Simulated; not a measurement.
# Property card for NbIr₃

Computed with DFT PBE, scalar-relativistic, plane waves, PAW.

Plane waves to 420 eV, a k mesh through Γ of 12×12×12 on the computed 4-atom cell and Gaussian smearing (0.10 eV); no spin polarisation.

The structure is relaxed at this level of theory with its symmetry kept. Whether it is the stable form of this composition wasn't checked.

```xyz
4
Lattice="3.9214 0.0000 0.0000 0.0000 3.9214 0.0000 0.0000 0.0000 3.9214" Properties=species:S:1:pos:R:3 pbc="T T T"
Nb    0.0000    0.0000    0.0000
Ir    0.0000    1.9607    1.9607
Ir    1.9607    0.0000    1.9607
Ir    1.9607    1.9607    0.0000
```

| Quantity | Value |
| --- | --- |
| Space group | Pm-3m (No. 221) |
| Volume per atom | 15.08 Å³ |
| Formation energy from the elements' standard states (uncorrected) | -0.616 eV/atom |
| Kohn–Sham band gap | none (metal) |
| Density of states at the Fermi level | 1.35 states/eV per cell |
| Löwdin character within 0.5 eV of the Fermi level | Ir 5d 76 %, Nb 4d 15 %, unprojected 5 % |
| Bulk modulus | 314 GPa |
| Its pressure derivative | 4.8 |
| Bader charges (e) | Nb (1 in the cell) 1.57, Ir (3 in the cell) -0.52 |

Spin-orbit coupling is left out, which matters for the bands of heavy elements.

Cost: 9 runs of about 1.3 core-minutes in all, on AMD EPYC 9R45 (Zen 5) (shared hosts).